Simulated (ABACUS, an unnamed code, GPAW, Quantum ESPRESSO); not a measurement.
One calculation of Sn2Pt, 4 ways

```xyz
3
Lattice="0.0000 3.2125 3.2125 3.2125 0.0000 3.2125 3.2125 3.2125 0.0000" Properties=species:S:1:pos:R:3 pbc="T T T"
Pt    0.0000    0.0000    0.0000
Sn    4.8187    4.8187    4.8187
Sn    1.6062    1.6062    1.6062
```

Alike in all runs: task equation of state; functional PBEsol; k mesh 7 × 7 × 7; occupations fermi-dirac, width 0.05 eV; no spin polarisation; no spin-orbit coupling.

```csv
program and potentials,plane-wave cutoff (eV),notes,equilibrium volume (Å³/atom),bulk modulus (GPa)
"ABACUS, PseudoDojo NC SR 0.4.1 PBEsol standard, plane waves",1143,-,22.49,110.2
"Quantum ESPRESSO, GBRV 1.5 PBEsol",925,-,22.41,110.4
"GPAW, PAW data sets generated for this functional",600,-,22.37,110.0
"unnamed code, all-electron LAPW, scalar-relativistic",-,-,22.43,110.1
```

The equilibrium volume spans 22.37 (GPAW, PAW data sets generated for this functional) to 22.49 Å³/atom (ABACUS, PseudoDojo NC SR 0.4.1 PBEsol standard, plane waves), with all-electron results at 22.43. The bulk modulus spans 110.0 (GPAW, PAW data sets generated for this functional) to 110.4 GPa (Quantum ESPRESSO, GBRV 1.5 PBEsol), with all-electron results at 110.1. For a metal such a mesh isn't converged, which the comparison doesn't need.

The functional is the same throughout but for its coding, so the spread measures potentials, basis and numerics; runs on potential files found faulty are left out.

Wall-clock times with 3 atoms in the input: PBEsol equation of state in the unnamed code, 52 s on 2 threads, on AMD EPYC 7R43 (Zen 3) or Arm Neoverse V2. The hosts were shared, so the times are rough. The unnamed code was a development build. The version of Quantum ESPRESSO was 7.5.
